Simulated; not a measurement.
A first try at an equation of state with a fit of ZnCu, space group Pm-3m, using the program's Python interface.

`zncu_eos.py`:
```python
import dft as az
import numpy as np

VECTORS = np.array([
    [2.945, 0.0, 0.0],
    [0.0, 2.945, 0.0],
    [0.0, 0.0, 2.945],
])
SITES = [
    ("Zn", [0.5, 0.5, 0.5]),
    ("Cu", [0.5, 0.5, 0.5]),
]


def make_crystal(cell):
    crystal = az.Crystal(lattice=az.Lattice.of(cell))
    for symbol, position in SITES:
        crystal = crystal.atom(symbol, position)
    return crystal

volumes, energies = [], []
for scale in np.linspace(0.9, 1.1, 9):
    cell = VECTORS * scale ** (1 / 3)
    base = make_crystal(cell).calculation()
    base = base.functional(az.Functional.PBE)
    base = base.basis(35 * az.Ry)
    base = base.occupations("methfessel_paxton", width=0.1)
    base = base.scf(max_iterations=90)
    base = base.kpoints(10, 10, 10)
    r = base.run(threads=1, backend="cpu").report
    volumes.append(abs(np.linalg.det(cell)) / len(SITES))
    energies.append(r["free_energy_ev"] / len(SITES))
    print(f"V = {volumes[-1]:8.4f} A^3/atom  F = {energies[-1]:.5f} eV/atom")

x = np.array(volumes) ** (-2 / 3)
poly = np.polynomial.Polynomial.fit(x, energies, 3).convert()
roots = poly.deriv().roots()
x0 = min((r.real for r in roots if abs(r.imag) < 1e-9 and poly.deriv(2)(r.real) > 0), key=lambda r: abs(r - x.mean()))
v0 = x0 ** -1.5
b0 = 4 / 9 * poly.deriv(2)(x0) * v0 ** (-7 / 3) * 160.21766
b1 = 4 + 2 / 3 * x0 * poly.deriv(3)(x0) / poly.deriv(2)(x0)
print(f"V0 = {v0:.4f} A^3/atom, B0 = {b0:.1f} GPa, dB/dP = {b1:.2f}")
```

```console
$ python zncu_eos.py
Traceback (most recent call last):
  File "zncu_eos.py", line 30, in <module>
    r = base.run(threads=1, backend="cpu").report
        ~~~~~~~~^^^^^^^^^^^^^^^^^^^^^^^^^^
  ...
dft.RefusalError: atoms 0 (Zn) and 1 (Cu) coincide: fractional positions [0.5, 0.5, 0.5] and [0.5, 0.5, 0.5] are 0.00e0 Å apart, within the symmetry tolerance 1e-5 (fractional) on every axis — remove the duplicate or separate the sites (indices count the expanded atom list at the failing check: the typed cell's during the `space_group:` round-trip, otherwise the final one with `supercell:` and `defects:` applied)
```
(Library frames cut from the traceback.)

What is wrong, and how is it mended?

The fault: two atoms stand on one site, or all but. The correction:

```diff
--- before
+++ after
@@ -10,3 +10,3 @@
     ("Zn", [0.5, 0.5, 0.5]),
-    ("Cu", [0.5, 0.5, 0.5]),
+    ("Cu", [0.0, 0.0, 0.0]),
 ]
```

After the fix:

```console
$ python zncu_eos.py
V =  11.4939 A^3/atom  F = -4972.10950 eV/atom
V =  11.8132 A^3/atom  F = -4972.14304 eV/atom
V =  12.1325 A^3/atom  F = -4972.16677 eV/atom
V =  12.4518 A^3/atom  F = -4972.18201 eV/atom
V =  12.7710 A^3/atom  F = -4972.18993 eV/atom
V =  13.0903 A^3/atom  F = -4972.19153 eV/atom
V =  13.4096 A^3/atom  F = -4972.18766 eV/atom
V =  13.7289 A^3/atom  F = -4972.17909 eV/atom
V =  14.0481 A^3/atom  F = -4972.16647 eV/atom
V0 = 13.0177 A^3/atom, B0 = 115.2 GPa, dB/dP = 4.97
```

Notes:
- Total energies depend on the potentials; only differences at equal settings carry meaning.
- For a metal this k-point mesh is coarse: on a finer one energies can move by several to tens of meV an atom and pressures by half a GPa or more, differences at one mesh by less.
- The structure is a deposited one; some such entries were measured under pressure or heat, so a shift against it needn't be the functional's error alone.
- Run time: 13 s on 1 thread of Arm Neoverse V2, with other jobs on the host, peak memory 0.39 GiB.
